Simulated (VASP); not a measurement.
The system is MoSe2, a slab with vacuum.

```
CELL_PARAMETERS angstrom
3.28336 0.00000 0.00000
-1.64168 2.84348 0.00000
0.00000 0.00000 21.22500
ATOMIC_POSITIONS crystal
Se 0.33333 0.66667 0.42100
Se 0.33333 0.66667 0.57900
Mo 0.66667 0.33333 0.50000
```

Base run:

* Program: VASP 6.6.1
* Functional: HSE06
* Potentials or basis: VASP PAW PBE potentials, release 64 (Se, Mo_sv)
* Cutoff: 520 eV
* k mesh: 9 × 9 × 1
* Occupations: gaussian, width 0.03 eV
* Spin: no spin polarisation

Its results: band gap on the k mesh 2.03 eV, direct.

Q: The run is repeated on the same cell with these changes: functional from HSE06 to PBE; dispersion from none to D3(BJ). What comes out?

A: Band gap on the k mesh 1.55 eV, direct.

Several settings changed at once, so the effect can't be laid on one alone.

Wall time of the runs with 3 atoms in the input: PBE+D3(BJ) band structure, 21 s; HSE06 band structure, 13 min. They ran on 4 MPI ranks of Intel Xeon Platinum 8488C (Sapphire Rapids). This isn't a like-for-like benchmark. The hosts were shared with other jobs.
